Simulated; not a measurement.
Runs of the program on MgTe. The structure is cubic, space group F-43m (No. 216). Conventional cell: a = 6.464 Å, b = 6.464 Å, c = 6.464 Å, α = 90.00°, β = 90.00°, γ = 90.00°. Around Te (site symmetry -43m) lie 4 Mg at 2.80 Å. Mg (site symmetry -43m) has 4 Te at 2.80 Å as nearest neighbours. The cell comes from a database or a generator and needn't be the stable form of this composition.

| task | level | potentials or basis | k mesh | cutoff (eV) | smearing | basis error allowed | mesh quality | gap on the mesh (eV) | pressure (GPa) | V0 of scaled cells (Å³/atom) | B0 (GPa) |
| --- | --- | --- | --- | --- | --- | --- | --- | --- | --- | --- | --- |
| single point | HSE06 | all-electron PAW datasets made for the crystal | 4 × 4 × 4 | 250 | fermi-dirac 0.05 eV | - | coarse | 3.28 | 0.1 | - | - |
| equation of state | PBEsol | all-electron LAPW, scalar-relativistic | 7 × 7 × 7 | - | fermi-dirac 0.05 eV | 0.001 eV/atom | not flagged | - | - | (c) | 36 |
| band structure | r2SCAN | all-electron LAPW, scalar-relativistic | 7 × 7 × 7 | 199 | fermi-dirac 0.05 eV | 0.001 eV/atom | not flagged | 3.11 | 0.0 | - | - |
| single point | PBE | all-electron LAPW, scalar-relativistic | 4 × 4 × 4 | 199 | fermi-dirac 0.03 eV | 0.001 eV/atom | coarse | 2.41 | 0.9 | - | - |
| band structure | LDA | all-electron LAPW, scalar-relativistic | 7 × 7 × 7 | 199 | fermi-dirac 0.05 eV | 0.001 eV/atom | not flagged | 2.18 | -1.6 | - | - |
| band structure | PBE | all-electron LAPW, scalar-relativistic | 7 × 7 × 7 | 199 | fermi-dirac 0.05 eV | 0.001 eV/atom | not flagged | 2.42 | (b) | - | - |
| phonons | PBE | all-electron LAPW, scalar-relativistic | 7 × 7 × 7 | 216 | fermi-dirac 0.05 eV | 0.001 eV/atom | not flagged | 2.42 | - | - | - |
| equation of state | LDA | all-electron LAPW, scalar-relativistic | 7 × 7 × 7 | - | fermi-dirac 0.05 eV | 0.001 eV/atom | not flagged | - | - | (a) | 39 |

Alike in all rows: no spin polarisation; cell as given.

Q: Estimate the missing entries.

A: (a) 32.31; (b) 0.7; (c) 33.36.

Caveats: some runs use coarse meshes; spin-orbit coupling is left out, which moves the levels of the heavy elements (some runs).

A k mesh can miss the band edges, and the runs leave out spin-orbit coupling on Te.

The runs don't all hold the same shells in valence.

Run times: 8 timed runs behind this took 9.2 s to 2.1 min of wall time each (median 65 s), on one thread of Intel Xeon at 2.5 GHz (Skylake/Cascade Lake). For example: PBE single point (2 atoms), 9.2 s; PBE band structure (2 atoms), 25 s; r2SCAN band structure (2 atoms), 33 s; PBE phonon run, 96 s; LDA equation of state (2 atoms), 1.9 min; HSE06 single point (2 atoms), 2.1 min. Launch command of the longest: `dft run input.yaml --threads 1 --pin off --max-ram 3072MiB --backend cpu --events-out ev --progress --plain --runs-dir out`. This isn't a like-for-like benchmark. The hosts were shared, and the program was a development build.
